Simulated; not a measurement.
**How much do the gradients of VOF₃ depend on the method?**

Cell: a Materials Project structure (computed, not necessarily an observed phase).

Space group Pna2_1 (No. 33); a = 10.0717, b = 5.6502, c = 4.9142 Å.

| site | Wyckoff | site symmetry | x | y | z |
| --- | --- | --- | --- | --- | --- |
| V | 4a | 1 | 0.2598 | 0.1148 | 0.4687 |
| O | 4a | 1 | 0.8156 | 0.1877 | 0.2609 |
| F9 | 4a | 1 | 0.0994 | 0.5550 | 0.1752 |
| F11 | 4a | 1 | 0.3106 | 0.8252 | 0.2453 |
| F13 | 4a | 1 | 0.0972 | 0.0583 | 0.3469 |

One atom of each set is listed.

First run. Level of theory: DFT, PBE, plane waves and PAW, scalar-relativistic, 420 eV cutoff, Γ-centred 3×4×5 k-points, Fermi–Dirac smearing 0.02 eV.

| site | V_zz (10²¹ V/m²) | η |
| --- | --- | --- |
| V | 10.97 | 0.42 |
| O | 3.89 | 0.66 |
| F9 | -7.69 | 0.76 |
| F11 | 13.44 | 0.20 |
| F13 | -7.19 | 0.89 |

Second run. The same atoms and settings, except that the functional is r2SCAN and the cutoff is 500 eV.

**Question.** What does the second run give?

**Answer.** 

```tsv
site	V_zz	η	change of V_zz
V	10.64	0.48	-0.33
O	3.93	0.82	+0.04
F9	-7.88	0.86	-0.19
F11	13.63	0.20	+0.19
F13	-7.41	0.99	-0.22
```

The largest change of V_zz is on V, from 10.97 to 10.64. The whole tensor moves most on F13, by 0.60 along its most changed direction. In per cent, |V_zz| changes by -3 on V, +1 on O, +1 to +3 on F (all sites that start above 0.5). Where |V_zz| stays above 0.1, η moves most on O, from 0.66 to 0.82.

For the first run: The largest force is 1.3 eV/Å, so the atoms aren't at the calculated equilibrium and relaxing them would move these values.
For the second run: At this cell the r2SCAN pressure is -8 GPa, so with r2SCAN the cell would shrink if it were relaxed. The entry's cell may itself be off. The largest force is 1.9 eV/Å, so the atoms aren't at the calculated equilibrium and relaxing them would move these values.

Of two timed runs behind this (inputs of 20 atoms), the shorter needed 79 s of wall time and the longer 2.6 min, on one thread of Arm Neoverse V2. Launch command: `dft run input.yaml --threads 1 --pin off --max-ram 2560MiB --backend cpu --events-out ev --progress --plain --runs-dir out`. The hosts were shared, so the times are rough. The program was a development build.
